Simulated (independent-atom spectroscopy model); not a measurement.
SrCuP: X-ray fluorescence

Material: SrCuP, density 4.872 g/cm³ (from a DFT-relaxed cell). Simulated primary fluorescence of a thick homogeneous sample (Sherman equation, xraylib cascade cross sections); no secondary enhancement or detector response. Only a fixed set of main lines is modelled (Kα, Kβ; from Sc Lℓ, Lη, Lα, Lβ1-4,6,15, Lγ1-3; from Gd Mα and Mβ, which are rough), and Siegbahn partners within 80 eV are merged at their weighted mean. Lines under 1 keV or 0.3 % are left out.

Conditions: 59.54 keV photons, incidence 45°, take-off 45° from the surface.

```tsv
energy (keV)	assignment	relative intensity	depth (μm)
8.041	Cu Kα1,2	12.3	17
8.905	Cu Kβ1,3	2.2	22
14.142	Sr Kα1,2	100.0	31
15.832	Sr Kβ1,3	21.2	42
16.085	Sr Kβ2	2.8	43
```

The depth is the 1/e sampling depth of each line in this geometry.

Q: How do the shares of the listed intensity compare with the atomic fractions?

A: Sr: 89.5 % of the intensity, 33.3 % of the atoms; Cu: 10.5 % of the intensity, 33.3 % of the atoms. Excitation, fluorescence yield and absorption in the matrix differ from line to line. No peak is listed for P (not excited, outside the range or under the cut).
